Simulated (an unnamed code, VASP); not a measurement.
# B17P18 (V_B): VASP beside the unnamed code, part 2 of 2

Aim: how closely do two programs agree when they are given the same cell, functional and k mesh? The cell is taken from a series of runs on this material, whose earlier steps may have relaxed, scaled, displaced or heated it; both programs get it as it stands.

VASP 6.6.1 and the unnamed code.

So far. Step 3 (VASP: single point, r2SCAN, pair 1): The run ends at a pressure of -0.96 GPa, with forces up to 1.4 eV/Å.

## 5. The unnamed code: single point, r2SCAN, pair 2

Level of this step: the unnamed code beside VASP: Kohn-Sham DFT, plane waves, r2SCAN (unnamed code).

A single point takes one fixed geometry, so differences don't come from the geometry; what else differs is listed under the comparison.

The cell is taken from a series of runs on this material, whose earlier steps may have relaxed, scaled, displaced or heated it; both programs get it as it stands.

The input, input.yaml:

```yaml
crystal:
  checkpoint: "../qm1_M2.relax.run"
  host: checkpoint
basis:
  ecutwfc: 500
  xc_grid: 2
hamiltonian:
  xc: r2scan
  pseudopotentials: { kind: paw, paw: { folder: soft_1 } }
kpoints:
  mp_grid: { grid: [2, 2, 2], shift: [0.5, 0.5, 0.5] }
scf:
  occupations: { method: fermi_dirac, width: 0.01 }
  max_iter: 60
output:
  forces: true
  eigenvalues: true
  charged_corrections: { defect_position: [0.5, 0.333333, 0.666667] }
checkpoint:
  read: "../qm1_M2.relax.run"
  write: "../qm1_M2.point_neutral.run"
  compress: false
  write_wavefunctions: false
  write_every: 100000
magnetization:
  spin_polarized: true
  initial_magnetization: 1
  spin_locking: { lock_magnetization: hard }
```

On the command line:

```console
> dft run input.yaml --threads 8 --pin off --max-ram 15073MiB --backend cpu --events-out ev --progress --plain --runs-dir out
```

Numbers of over 12 decimals in the logs are rounded to 6 here.

The program printed:

```text
[...]
Crystal: 35 atoms, lattice volume = 420.086 Å³
Basis set: ecut = 500 eV, 10687 PW (Γ), exchange–correlation on 96×144×144 points (8 copies of the dense FFT grid, shifted against one another)
Bands: 106, of which v1, the nominal top of the filled ones, is band 71 counted from 1 (70 counted from 0)
Symmetry: 1 space group operations
[...]
k-point 0 ↑: bands = [... 67 lower, 7.8326, 8.1339, 8.7832, 9.0897, 9.5553, 11.1933, 11.4359, 11.7770, ... 31 higher]
  k-point 1 ↑: bands = [... 67 lower, 7.4713, 7.8521, 8.2579, 9.0362, 9.1720, 11.0096, 11.8725, 12.0091, ... 31 higher]
  k-point 2 ↑: bands = [... 67 lower, 7.4714, 7.8516, 8.2580, 9.0359, 9.1720, 11.0096, 11.8722, 12.0095, ... 31 higher]
  k-point 3 ↓: bands = [... 67 lower, 7.4732, 7.7228, 8.5975, 9.4714, 9.5122, 10.9049, 11.1485, 11.1767, ... 31 higher]
[key lines of the parts left out:]
SCF converged after 18 iterations
Magnetization: 1.0000 μB (71.0000 up, 70.0000 down)
Free energy (F): -16339.928834 eV
Fermi energy:    9.127359 (↑ 9.127359, ↓ 9.160229) eV
```

The job ended after 13 s (8 threads of Intel Xeon 6975P-C (Granite Rapids), shared host; peak memory 2.5 GiB).

## 6. VASP: single point, r2SCAN, pair 2

The same cell, functional, mesh and smearing now go to VASP, with its own data sets.

The input, INCAR:

```
SYSTEM = B17P18
PREC = Accurate
ENCUT = 460
EDIFF = 1E-06
NELM = 200
ISMEAR = -1
SIGMA = 0.01
LREAL = Auto
ALGO = Normal
METAGGA = R2SCAN
LASPH = .TRUE.
NBANDS = 96
ISPIN = 2
MAGMOM = -0 -0 0.01 0.01 0.01 0.01 -0 -0 0.01 0.01 -0 0.01 0.01 0.01 -0 0.01 0.01 0.01 0.03 0.09 0 0.09 0 0.02 0.01 0 0.01 0.05 0 0 0 0 0 0.01 0
LORBIT = 11
LWAVE = .FALSE.
LCHARG = .FALSE.
ISIF = 2
ISYM = 0
NUPDOWN = 1
GGA_COMPAT = .FALSE.
LMIXTAU = .TRUE.
KPAR = 4
```

The input, POSCAR:

```
B17P18
1.0
    0.0000000000      4.5363708171      4.5363708171
    6.8045562257      0.0000000000      6.8045562257
    6.8045562257      6.8045562257      0.0000000000
B P
17 18
Direct
    0.9987024541      0.0016407187      0.0003698362
    0.9983404321      0.0009696665      0.3341247253
    0.9979278012      0.0015510639      0.6667201654
    0.0021466459      0.3337224497      0.0007303865
    0.9978937088      0.3335677457      0.3347113415
    0.0020454923      0.3339871352      0.6671523225
    0.9990938808      0.6677102158      0.0008735039
    0.9986989146      0.6671915158      0.3348130918
    0.0021656224      0.6675796172      0.6668808633
    0.4985806585      0.0031669966      0.9983195733
    0.4975198390      0.0009199354      0.3340845769
    0.4955637382      0.0024525529      0.6646188885
    0.4979173547      0.3337352834      0.0012249410
    0.4955432859      0.3314493821      0.3356252873
    0.4980403308      0.6681172145      0.0013043346
    0.4985593537      0.6651887591      0.3363246509
    0.4979492497      0.6680932779      0.6669014295
    0.3764432900      0.2499588065      0.2483551720
    0.3860226453      0.2483941467      0.5815685959
    0.3772794873      0.2528746285      0.9150140215
    0.3762295529      0.5810680357      0.2506322685
    0.3772994250      0.5819250957      0.5860091652
    0.3770049933      0.5826654884      0.9158047332
    0.3752964250      0.9160804880      0.2492201150
    0.3764715635      0.9152176872      0.5831168702
    0.3762207437      0.9174722400      0.9142350594
    0.8742875670      0.2499376850      0.2499804185
    0.8788889434      0.2498245403      0.5829670487
    0.8777653572      0.2502367844      0.9154954427
    0.8754014511      0.5824051842      0.2500295571
    0.8778005023      0.5823455431      0.5833857570
    0.8760387733      0.5830467111      0.9161846914
    0.8755987735      0.9161115194      0.2492884130
    0.8743132771      0.9168283799      0.5830958134
    0.8754009036      0.9168929687      0.9155600437
```

The input, KPOINTS:

```
Points of the shifted mesh
8
Reciprocal
 0.2500000000  0.2500000000  0.2500000000 1
 0.2500000000  0.2500000000  0.7500000000 1
 0.2500000000  0.7500000000  0.2500000000 1
 0.2500000000  0.7500000000  0.7500000000 1
 0.7500000000  0.2500000000  0.2500000000 1
 0.7500000000  0.2500000000  0.7500000000 1
 0.7500000000  0.7500000000  0.2500000000 1
 0.7500000000  0.7500000000  0.7500000000 1
```

PAW data sets: B and P (PBE family, release 64).

On the command line:

```console
> mpirun -np 4 vasp_std
```

The program printed:

```text
[banner, memory and clock lines left out]
running    4 mpi-ranks, on    1 nodes
[...]
[... a notice as in an earlier step ...]

 LDA part: xc-table for (None), standard interpolation
 POSCAR, INCAR and KPOINTS ok, starting setup
[...]
entering main loop
       N       E                     dE             d eps       ncg     rms          rms(c)
DAV:   1     0.338070325102E+03    0.33807E+03   -0.59358E+04  3072   0.122E+03
DAV:   2    -0.292233905013E+03   -0.63030E+03   -0.59660E+03  3744   0.217E+02
DAV:   3    -0.332382838285E+03   -0.40149E+02   -0.39581E+02  3832   0.522E+01
DAV:   4    -0.333182675522E+03   -0.79984E+00   -0.79489E+00  3872   0.799E+00
[...]
DAV:  25    -0.300303993819E+03   -0.83605E-05   -0.35116E-04  3792   0.309E-02    0.545E-03
DAV:  26    -0.300303994150E+03   -0.33024E-06   -0.17185E-05  3568   0.103E-02    0.101E-02
DAV:  27    -0.300303994465E+03   -0.31512E-06   -0.27182E-06  2192   0.265E-03
   1 F= -.30030399E+03 E0= -.30030394E+03  d E =-.996357E-04  mag=     1.0000
```

OUTCAR, selected parts (step 6):

```text
  Total        0.0206063     -4.2067698     -4.1931014      0.9201155     -3.1606325      0.9216662
  in kB        0.0785911    -16.0443147    -15.9921844      3.5092537    -12.0544230      3.5151680
  external PRESSURE =     -10.6526360 kB  Pullay stress =       0.0000000 kB

 POSITION                                       TOTAL-FORCE (eV/Angst)
 -----------------------------------------------------------------------------------
      0.01368      4.53300      4.54165        -0.372507     -0.016180      0.014295
      2.28017      6.80241      4.53544        -0.330214      0.014927      0.014233
      4.54729      9.06371      4.53752        -0.128659      0.011273     -0.021726
      2.27580      0.01471      2.28057        -0.347812     -0.234946      0.070004
      4.54734      6.80438      6.79660        -0.131605     -0.021591      0.011616
      6.81231      4.54895      2.28191         0.003254      0.060208      0.061892
      4.54942      4.53820      9.07573        -0.366572     -0.002742      0.000135
      6.81820      6.80872      9.07041        -0.373414      0.012332     -0.014397
      9.08041      4.54765      4.55241        -0.349282      0.068871     -0.235017
      6.81467      9.05487      2.28330        -0.324070     -0.020754      0.102358
      2.27956      4.53023      2.26319        -0.357011      0.051281      0.052000
      4.53913      6.77050      2.26475        -0.045679      0.562954      0.198163
      2.27926      2.26707      4.52966        -0.504062     -0.028590      0.464250
      4.53915      4.53175      4.50333        -0.047791      0.197795      0.562470
[...]
-----------------------------------------------------------------------------------
    total drift:                                0.003280      0.010892      0.020345

  FREE ENERGIE OF THE ION-ELECTRON SYSTEM (eV)
  ---------------------------------------------------
  free  energy   TOTEN  =      -300.3039944646 eV

  energy  without entropy=     -300.3038948289  energy(sigma->0) =     -300.30394465

 magnetization (x)
# of ion       s       p       d       tot
------------------------------------------
    1       -0.000   0.000   0.000   0.000
    2       -0.001  -0.001   0.000  -0.002
    3        0.001   0.008   0.000   0.008
    4        0.001   0.009   0.000   0.010
    5        0.001   0.007   0.000   0.008
    6        0.001   0.007   0.000   0.008
    7       -0.000  -0.001   0.000  -0.001
    8       -0.000   0.000   0.000   0.000
    9        0.001   0.009   0.000   0.010
   10        0.002   0.010   0.000   0.013
   11       -0.001  -0.001   0.000  -0.001
   12        0.002   0.012   0.000   0.014
   13        0.000   0.007   0.000   0.007
[...]
--------------------------------------------------
tot          0.074   0.511   0.000   0.585

[... 2 parts as in an earlier step ...]

[... 1 further part left out ...]
[key lines of the parts left out:]
E-fermi :   7.3204
```

The run ends at a pressure of -1.07 GPa, with forces up to 1.4 eV/Å.

## 7. Comparison

Compared:

| quantity | unnamed code | VASP | difference |
| --- | --- | --- | --- |
| total moment, fixed by the input (μB) | 1.00 | 1.00 | 0.00 |
| moment on P22 (μB) | 0.09 | 0.13 | -0.05 |
| moment on P20 (μB) | 0.09 | 0.13 | -0.05 |
| moment on P28 (μB) | 0.05 | 0.13 | -0.08 |

Forces on 7 of the 35 atoms, those with the largest forces and the largest differences (eV/Å; atoms numbered as in POSCAR):

| atom | unnamed code x, y, z | VASP x, y, z |
| --- | --- | --- |
| B12 | -0.071, 0.473, 0.132 | -0.046, 0.563, 0.198 |
| B13 | -0.502, -0.064, 0.398 | -0.504, -0.029, 0.464 |
| B14 | -0.073, 0.130, 0.473 | -0.048, 0.198, 0.562 |
| B17 | -0.504, 0.395, -0.064 | -0.505, 0.462, -0.029 |
| P18 | 0.168, 0.100, -0.439 | 0.152, 0.040, -0.502 |
| P19 | 0.030, -0.840, -0.841 | 0.012, -0.967, -0.972 |
| P28 | 0.021, 0.459, 0.458 | -0.067, 0.456, 0.449 |

The forces differ by 38 meV/Å r.m.s., which is 13.7 % of the r.m.s. force of 0.278 eV/Å (both taken over all components).

## 8. Results

```json
{
  "r.m.s. force difference (single point, r2SCAN, pair 1)": "6.1 % of the r.m.s. force",
  "r.m.s. force difference (single point, r2SCAN, pair 2)": "14 % of the r.m.s. force"
}
```

The r.m.s. force difference is 14 % of the r.m.s. force (single point, r2SCAN, pair 2), beyond the 3 % picked in this series as the mark of a large difference. What causes the difference of the single point, r2SCAN, pair 1 pair stays open here. What causes the difference of the single point, r2SCAN, pair 2 pair stays open here. How closely two codes agree says nothing of how well the functional describes the real material.

[Lines on the potential files, build, host, timing and source positions are cut from VASP's logs without a mark.]

[Logs are printed without paths, hosts, clocks, repeated set-up lines and the standing remarks that a program may print on its own settings, such as how far it seeks lower states.]

[Hosts, paths, dates, database ids (printed as entryN), source tags and the programs' standing remarks are cut or masked in the printed files.]

[VASP runs that did not converge can be left out without a line of their own.]
